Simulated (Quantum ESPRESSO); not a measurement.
Crystal: NbAl3.

```
CELL_PARAMETERS angstrom
-1.91698 1.91698 4.29245
1.91698 -1.91698 4.29245
1.91698 1.91698 -4.29245
ATOMIC_POSITIONS crystal
Nb 0.00000 0.00000 0.00000
Al 0.25000 0.75000 0.50000
Al 0.75000 0.25000 0.50000
Al 0.50000 0.50000 0.00000
```

The cell comes from a database or a generator and needn't be the stable form of this composition.

Below is the output of Quantum ESPRESSO 7.5 for this cell. Logs are shortened: lines on timing, memory, paths and dates and some standing lists are left out, and cuts for length are marked.

```text
This program is part of the open-source Quantum ESPRESSO suite
     for quantum simulation of materials; please cite
         "P. Giannozzi et al., J. Phys.:Condens. Matter 21 395502 (2009);
         "P. Giannozzi et al., J. Phys.:Condens. Matter 29 465901 (2017);
         "P. Giannozzi et al., J. Chem. Phys. 152 154105 (2020);
     in publications or presentations arising from this work. More details at

     Message from routine setup:
     using ibrav=0 with symmetry is DISCOURAGED, use correct ibrav instead

     K-points division:     npool     =       2
     Subspace diagonalization in iterative solution of the eigenvalue problem:
     a serial algorithm will be used

     G-vector sticks info
     --------------------
     sticks:   dense  smooth     PW     G-vecs:    dense   smooth      PW
     Sum        2745    1367    469                60665    21481    4365

     Using Slab Decomposition

     bravais-lattice index     =            0
     lattice parameter (alat)  =       8.0000  a.u.
     unit-cell volume          =     425.7928 (a.u.)^3
     number of atoms/cell      =            4
     number of atomic types    =            2
     number of electrons       =        22.00
     number of Kohn-Sham states=           18
     kinetic-energy cutoff     =      52.0000  Ry
     charge density cutoff     =     414.0000  Ry
     scf convergence threshold =      8.0E-10
     mixing beta               =       0.5000
     number of iterations used =            8  plain     mixing
     energy convergence thresh.=      1.0E-05
     force convergence thresh. =      4.0E-04
     press convergence thresh. =      3.0E-01
     Exchange-correlation= SLA  PW   PSX  PSC
                           (   1   4  10   8   0   0   0)
     nstep                     =           40

     celldm(1)=   8.000000  celldm(2)=   0.000000  celldm(3)=   0.000000
     celldm(4)=   0.000000  celldm(5)=   0.000000  celldm(6)=   0.000000

     crystal axes: (cart. coord. in units of alat)
               a(1) = (  -0.452822   0.452822   1.013944 )
               a(2) = (   0.452822  -0.452822   1.013944 )
               a(3) = (   0.452822   0.452822  -1.013944 )

     reciprocal axes: (cart. coord. in units 2 pi/alat)
               b(1) = (  0.000000  1.104188  0.493124 )
               b(2) = (  1.104188  0.000000  0.493124 )
               b(3) = (  1.104188  1.104188  0.000000 )

     PseudoPot. # 1 for Nb read from file:
     nb_pbesol_v1.uspp.F.UPF
     Pseudo is Ultrasoft + core correction, Zval = 13.0
[... 778 lines left out ...]
               b(1) = ( -0.000000  1.131708  0.505873 )
               b(2) = (  1.131708 -0.000000  0.505873 )
               b(3) = (  1.131708  1.131708 -0.000000 )

     PseudoPot. # 1 for Nb read from file:
     nb_pbesol_v1.uspp.F.UPF
     Pseudo is Ultrasoft + core correction, Zval = 13.0
     Generated by new atomic code, or converted to UPF format
     Using radial grid of  887 points,  6 beta functions with:
                l(1) =   0
                l(2) =   0
                l(3) =   1
                l(4) =   1
                l(5) =   2
                l(6) =   2
     Q(r) pseudized with  6 coefficients,  rinner =    1.000   1.000   1.000
                                                       1.000   1.000

     PseudoPot. # 2 for Al read from file:
     al_pbesol_v1.uspp.F.UPF
     Pseudo is Ultrasoft + core correction, Zval =  3.0
     Generated by new atomic code, or converted to UPF format
     Using radial grid of  893 points,  3 beta functions with:
                l(1) =   0
                l(2) =   1
                l(3) =   2
     Q(r) pseudized with  8 coefficients,  rinner =    0.900   0.900   0.900
                                                       0.900   0.900

     atomic species   valence    mass     pseudopotential
     Nb               13.00    92.90640     Nb( 1.00)
     Al                3.00    26.98150     Al( 1.00)

     16 Sym. Ops., with inversion, found

   Cartesian axes

     site n.     atom                  positions (alat units)
         1        Nb     tau(   1) = (   0.0000000  -0.0000000   0.0000000  )
         2        Al     tau(   2) = (   0.4418102   0.0000000   0.4941948  )
         3        Al     tau(   3) = (   0.0000000   0.4418102   0.4941948  )
         4        Al     tau(   4) = (   0.0000000   0.0000000   0.9883895  )

     number of k points=   102  Fermi-Dirac smearing, width (Ry)=  0.0037

     Number of k-points >= 100: set verbosity='high' to print them.

     Dense  grid:    56255 G-vectors     FFT dimensions: (  64,  64,  64)

     Smooth grid:    20153 G-vectors     FFT dimensions: (  45,  45,  45)

     Initial potential from superposition of free atoms

     starting charge      21.9905, renormalised to      22.0000
     Starting wfcs are   25 randomized atomic wfcs

     Self-consistent Calculation

     iteration #  1     ecut=    52.00 Ry     beta= 0.50
     Davidson diagonalization with overlap
     c_bands:  1 eigenvalues not converged
     c_bands:  1 eigenvalues not converged
     c_bands:  1 eigenvalues not converged
     c_bands:  1 eigenvalues not converged
     c_bands:  1 eigenvalues not converged
     c_bands:  1 eigenvalues not converged
     c_bands:  1 eigenvalues not converged
     c_bands:  1 eigenvalues not converged
     c_bands:  1 eigenvalues not converged
     c_bands:  1 eigenvalues not converged
     c_bands:  1 eigenvalues not converged
     c_bands:  1 eigenvalues not converged
[... 103 lines left out ...]
          total   stress  (Ry/bohr**3)                   (kbar)     P=       99.76
   0.00067818  -0.00000000  -0.00000000           99.76       -0.00       -0.00
  -0.00000000   0.00067818  -0.00000000           -0.00       99.76       -0.00
   0.00000000  -0.00000000   0.00067809            0.00       -0.00       99.75

=------------------------------------------------------------------------------=
   JOB DONE.
=------------------------------------------------------------------------------=
```

Q: What input gives this log?

A: Relaxation of cell and atoms with PBEsol, no spin polarisation. The files as run (others can give the same):

pw.in
```
&CONTROL
  calculation = 'vc-relax'
  prefix = 'pwscf'
  outdir = './tmp'
  pseudo_dir = './pseudo'
  tprnfor = .true.
  tstress = .true.
  disk_io = 'low'
  nstep = 40
  forc_conv_thr = 0.0004
  etot_conv_thr = 1d-05
/
&SYSTEM
  ibrav = 0
  celldm(1) = 8
  nat = 4
  ntyp = 2
  ecutwfc = 52
  ecutrho = 414
  nbnd = 18
  occupations = 'smearing'
  smearing = 'fd'
  degauss = 0.00367493
/
&ELECTRONS
  conv_thr = 8d-10
  electron_maxstep = 120
  mixing_beta = 0.5
/
&IONS
  ion_dynamics = 'bfgs'
/
&CELL
  cell_dynamics = 'bfgs'
  press = 100
  press_conv_thr = 0.3
/
ATOMIC_SPECIES
Nb    92.9064 nb_pbesol_v1.uspp.F.UPF
Al    26.9815 al_pbesol_v1.uspp.F.UPF
CELL_PARAMETERS alat
 -0.4528215886860   0.4528215886860   1.0139444465058
  0.4528215886860  -0.4528215886860   1.0139444465058
  0.4528215886860   0.4528215886860  -1.0139444465058
ATOMIC_POSITIONS crystal
Nb     0.0000000000    0.0000000000    0.0000000000
Al     0.2500000000    0.7500000000    0.5000000000
Al     0.7500000000    0.2500000000    0.5000000000
Al     0.5000000000    0.5000000000    0.0000000000
K_POINTS automatic
10 10 10 0 0 0
```

Potentials or basis: GBRV 1.5 PBEsol.
The run is started by
```sh
$ OMP_NUM_THREADS=1 mpirun -n 2 pw.x -nk 2 -in pw.in > pw.out
```

Cost: the PBEsol cell relaxation behind this (4 atoms in its input) took 6.1 min on 2 MPI ranks of Arm Neoverse V2. The host was shared with other jobs.
